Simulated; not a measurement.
A plane-wave DFT run (scalar-relativistic PAW potentials unless the input names others): input and command.

```yaml
crystal:
  lattice:
    - [2.917467482, 0.0, 0.0]
    - [-1.458733741, 2.5266009541, 0.0]
    - [0.0, 0.0, 5.7522486909]
  atoms:
    - { symbol: W, position: [0.0, 0.0, 0.0] }
    - { symbol: W, position: [0.0, 0.0, 0.5] }
    - { symbol: C, position: [0.3333333333, 0.6666666667, 0.25] }
    - { symbol: C, position: [0.6666666667, 0.3333333333, 0.75] }
basis:
  ecutwfc: 420
kpoints:
  mp_grid: { grid: [18, 18, 8] }
hamiltonian:
  xc: pbe
scf:
  occupations: { method: fermi_dirac, width: 0.3 }
  n_extra_bands: 0
  max_iter: 100
output:
  forces: true
  eigenvalues: true
  stress: true
```

```bash
dft run input.yaml --threads 1 --pin off --max-ram 2560MiB --backend cpu --events-out ev --progress --plain --runs-dir out
```

Q: Will this input run?

A: The program refuses it, because of too few bands (scf.n_extra_bands: not typed → 0). Also changed, but not at fault: scf.occupations: {"method": "gaussian", "width": 0.1} → {"method": "fermi_dirac", "width": 0.3}. With the sound run's settings it is accepted.

Abridged log:
```
Error: inconsistent input (scf.n_extra_bands, scf.occupations.method): n_bands = 18 leaves no empty band above the 18 bands per channel that the deck's 36 electrons occupy, and the occupations search for the Fermi level (a smearing at a finite width, or tetrahedra): a level found among occupied bands alone can fill a metal as an insulator; raise scf.n_extra_bands until at least 19 bands are solved (omitted, it auto-derives to 24) (see scf.n_extra_bands in the input reference)
```